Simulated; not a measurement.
**SiNi2 under strain**

Theory: DFT r2SCAN, scalar-relativistic, plane waves, PAW. Settings: 500 eV cutoff, 12×12×8 k-mesh, Gaussian smearing of 0.10 eV, no spin polarisation.

Starting point, cell and atoms relaxed:

```xyz
6
Lattice="3.8695 0.0000 0.0000 -1.9348 3.3511 0.0000 0.0000 0.0000 4.9268" Properties=species:S:1:pos:R:3 pbc="T T T"
Si    0.0000    2.2341    3.6951
Si    1.9348    1.1170    1.2317
Ni    0.0000    0.0000    0.0000
Ni    0.0000    0.0000    2.4634
Ni    0.0000    2.2341    1.2317
Ni    1.9348    1.1170    3.6951
```

Deformation: all cell vectors scaled alike, the atoms relaxed, all within the symmetry that the strain leaves. Energies are extrapolated to zero smearing. Stress is positive in compression, on the Cartesian axes of the cell above.

```
strain (%)  ΔE (meV/atom) a (Å) b (Å) c (Å)  σxx (GPa)  σyy (GPa)  σzz (GPa)
      -6.0          308.2  3.637  3.637  4.631      68.39      68.39      58.46
      -4.0          126.8  3.715  3.715  4.730      39.13      39.13      33.25
      -2.0           29.4  3.792  3.792  4.828      16.82      16.82      14.21
      +0.0            0.0  3.870  3.870  4.927       0.02       0.02       0.01
      +2.0           25.4  3.947  3.947  5.025     -12.46     -12.46     -10.42
      +4.0           94.5  4.024  4.024  5.124     -21.52     -21.52     -17.89
      +6.0          198.0  4.102  4.102  5.222     -27.90     -27.90     -23.08
```

Cost: 7 runs of about 6.1 core-minutes in all, on Arm Neoverse V2 (shared hosts).